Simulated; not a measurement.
**One structure, 3 elements: BeTe, MgTe, BaTe**

Plane-wave DFT with scalar-relativistic PAW potentials, cutoff 420 eV, Γ-centred meshes chosen by cell and gap, Gaussian smearing with energies taken to zero width. Every cell was relaxed (cell and atoms) in a run of its own, within the symmetry of its start. Functional: PBEsol.

All members share space group F-43m and the same sites; only the element on one set of sites changes (Be, Mg, Ba). Members needn't be the stable form of their composition. Energies over the elements, where given, are against the elements' standard states in the same functional (H₂, N₂, O₂ and halogens uncorrected, Hg as a solid). The first member:

Space group F-43m (No. 216). a = 5.606 Å, b = 5.606 Å, c = 5.606 Å, α = 90.00°, β = 90.00°, γ = 90.00°
| atom | site | symmetry | x | y | z |
| --- | --- | --- | --- | --- | --- |
| Be | 4a | -43m | 0.0000 | 0.0000 | 0.0000 |
| Te | 4c | -43m | 0.2500 | 0.2500 | 0.2500 |

| compound | V (Å³/atom) | a (Å) | gap on mesh (eV) | energy over elements (eV/atom) |
| --- | --- | --- | --- | --- |
| BeTe | 22.02 | 5.606 | 1.84 | -0.351 |
| BaTe | 57.28 | 7.710 | 2.50 | -1.459 |

Task: Predict the member with Mg.

Result: V (Å³/atom) 33.37, a (Å) 6.439, gap on mesh (eV) 2.35, energy over elements (eV/atom) -0.826. Interpolating linearly in period between Be and Ba would give 30.84 Å³/atom (7.6 % too small) and a gap of 2.00 eV, with -0.628 eV/atom over the elements. Over the whole series the volume grows at each step down the group; the gap widens; binding against the elements strengthens.

Spin-orbit coupling is left out, which matters for the bands of heavy elements.

Run times: 7 timed runs behind this took 0.89 to 9.9 s of wall time each (median 5.5 s), on 1 to 4 threads of Intel Xeon 6975P-C (Granite Rapids), where recorded. Launch command of the longest: `dft run input.yaml --threads 1 --pin off --max-ram 2560MiB --backend cpu --events-out ev --progress --plain --runs-dir out`. Some hosts were shared, and the program was a development build.
